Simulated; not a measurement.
Input and command of a plane-wave DFT calculation:

```yaml
crystal:
  lattice:
    - [-2.0273125416, 2.0273125416, 6.3624412598]
    - [2.0273125416, -2.0273125416, 6.3624412598]
    - [2.0273125416, 2.0273125416, -6.3624412598]
  atoms:
    - { symbol: Ba, position: [0.0, 0.0, 0.0] }
    - { symbol: Mn, position: [0.75, 0.25, 0.5], spin: 4.0 }
    - { symbol: Mn, position: [0.25, 0.75, 0.5], spin: 4.0 }
    - { symbol: As, position: [0.63807672, 0.63807672, 0.0] }
    - { symbol: As, position: [0.36192328, 0.36192328, 0.0] }
basis:
  ecutwfc: 420
kpoints:
  mp_grid: { grid: [12, 12, 12] }
hamiltonian:
  xc: pbesol
scf:
  occupations: { method: gaussian, width: 0.1 }
  lower_state_search: "off"
output:
  forces: true
  stress: true
  eigenvalues: true
  populations: true
magnetization:
  spin_polarized: true
```

```bash
dft run input.yaml --threads 1 --pin off --max-ram 2560MiB --backend cpu --events-out ev --progress --plain --runs-dir out
```

Processor: Arm Neoverse V2, 1 thread, on a host shared with other jobs.

**Question.** Estimate time, memory and problem size.

**Answer.** About 3.3 min on 1 thread of Arm Neoverse V2, with other jobs on the host, peak memory 1.2 GiB. It solves 47 bands at 163 k points (the mesh reduced by the symmetry that the task leaves, which can be less than the crystal's) with about 2025 plane waves, in 17 SCF iterations.
